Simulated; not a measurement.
EuCd2P2

The computed numbers are results of r²SCAN, scalar-relativistic (collinear spin) in a plane-wave PAW code at 500 eV, 8×8×4 k-mesh, Gaussian smearing of 0.05 eV. The datasets are the program's generated set soft_2.

```
Cd Eu P
1.0
     4.33502    0.00000    0.00000
    -2.16751    3.75423    0.00000
     0.00000    0.00000    7.11511
Cd Eu P
2 1 2
Direct
  0.66667 0.33333 0.36182
  0.33333 0.66667 0.63818
  0.00000 0.00000 0.00000
  0.66667 0.33333 0.75296
  0.33333 0.66667 0.24704
```

The chain of runs began from a structure of the Materials Project database, expanded in volume; all values here are this work's own. Such entries can be computed or ordered models and not known phases.

Magnetic state: ferromagnetic, site spin moments Eu 6.84 μB.

The cell has space group P-3m1 (read at 0.01 Å). In it the stress is 0.02, 0.02, -0.01, 0.00, 0.00, 0.00 GPa and the largest force component 0.008 eV/Å. Each change below starts from this cell, without further relaxation. Stress is in GPa, positive in compression, in the order xx, yy, zz, yz, xz, xy; energies are counted from the cell above.

Task: What happens when atom 1 (Cd) is moved by 0.12 Å along y?

Result: The energy changes by 30.4 meV per cell, and the force on it along the shift is -0.481 eV/Å (−F/u = 4.01 eV/Å²). Stress: 0.73, -0.40, 0.07, -0.36, 0.00, 0.00. The gap on the mesh goes from 0.04 eV (close to the smearing width) to zero (metallic).
```
atom  Fx (eV/Å)      Fy      Fz
 Cd1      0.000  -0.481   0.044
 Cd2      0.000   0.074   0.010
 Eu3      0.000   0.040  -0.006
  P4      0.000  -0.021   0.003
  P5      0.000   0.388  -0.051
```

Task: What stress follows from an engineering strain of 2 % in xy, atoms carried along?

Result: 0.04, 0.05, -0.01, -0.01, 0.16, -0.98 GPa; the energy changes by 7.1 meV per cell. The gap on the mesh goes from 0.04 eV (close to the smearing width) to zero (metallic).
```tsv
atom	Fx (eV/Å)	Fy	Fz
Cd1	0.077	-0.004	0.002
Cd2	-0.077	0.004	-0.002
Eu3	0.000	0.000	0.000
P4	0.057	-0.003	0.008
P5	-0.057	0.003	-0.008
```
The change of the stress over the strain gives a clamped-atom stiffness of about 49 GPa for this component.
In a harmonic crystal the energy would rise by V(½Cε² − σ₀ε), with σ₀ the stress of the unstrained cell, = 7.1 meV, which matches.

Task: All atoms and the cell are disturbed at random:
```xyz
5
Lattice="4.3666 0.0058 -0.0291 -2.1783 3.7697 0.0627 -0.0478 0.0912 7.0877" Properties=species:S:1:pos:R:3 pbc="T T T"
Cd    2.2800    1.4020    2.5654
Cd    0.0445    2.5584    4.5638
Eu    0.0187   -0.0947   -0.0321
P     2.0386    1.3744    5.4116
P    -0.1008    2.4932    1.7338
```
Give the energy change, the stress and the forces.

Result: 314.5 meV per cell; stress 1.68, -0.63, -0.12, -1.78, 0.33, 0.14 GPa. The gap on the mesh goes from 0.04 eV (close to the smearing width) to zero (metallic). Spin moments: Eu 6.80 μB.
```tsv
atom	Fx (eV/Å)	Fy	Fz
Cd1	-1.090	-0.802	0.271
Cd2	-0.801	0.483	-0.236
Eu3	-0.305	0.403	0.147
P4	0.953	-0.651	-0.363
P5	1.244	0.568	0.181
```

Semilocal functionals without a U place occupied f levels too high and empty ones too low, so gaps that touch them come out too small. These numbers lack spin–orbit coupling. The run wasn't fully tested for a lower electronic state. Site moments are of spin, integrated over atomic spheres. No antiparallel order was tried.

Cost: 4 timed runs behind this (inputs of 5 atoms) needed 83 s to 3.2 min of wall time each, on 4 threads of Arm Neoverse V1. Launch command: `dft run input.yaml --threads 4 --pin off --max-ram 7168MiB --backend cpu --events-out ev --progress --plain --runs-dir out`. The hosts were shared, and the program was a development build.
